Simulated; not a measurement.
Bands of La3Tl

```
La Tl
1.0
     5.09043    0.00000    0.00000
     0.00000    5.09043    0.00000
     0.00000    0.00000    5.09043
La Tl
3 1
Direct
  0.00000 0.50000 0.50000
  0.50000 0.50000 0.00000
  0.50000 0.00000 0.50000
  0.00000 0.00000 0.00000
```

Atoms are numbered in the order listed.

Structure from Materials Project entry mp-371 (possibly hypothetical), not relaxed further.

Spin–orbit coupling is left out, though it moves levels of the heavy atoms by tenths of an eV or more.

Computed with DFT, PBE, all-electron LAPW, scalar-relativistic.

Settings: a Γ-centred 7×7×7 k mesh, Fermi–Dirac smearing of 0.08 eV, basis error target 1 meV/atom, no spin polarisation.

Points in fractions of the reciprocal vectors of this cell: Γ (0, 0, 0), X (0, 0.5, 0), M (0.5, 0.5, 0), R (0.5, 0.5, 0.5). The path joins them by straight lines in the order Γ–X–M–Γ–R–X–R–M; legs that retrace an earlier one aren't tabulated. Energies are in eV from the Fermi level.

(1) Is there a gap?

(2) List the levels between -8 and 1.5 eV at the symmetry points.

Answers

(1) none: bands cross the Fermi level, a metal.

(2) 
Γ: -6.77, -2.62, -0.78 (×3), -0.75 (×2), 0.83 (×3), 1.39
X: -5.92, -2.50, -1.22, -0.71 (×2), -0.57, 0.69, 1.08, 1.11, 1.18 (×2), 1.29
M: -5.81, -1.38, -1.36 (×2), -0.04 (×2), 0.22, 0.61, 1.03 (×2), 1.39
R: -6.37, -1.05 (×3), 0.29 (×3), 1.21, 1.35 (×3), 1.47 (×3)

The run behind this (4 atoms in its input) took 45 s of wall time on one thread (processor not recorded). The program was a development build.
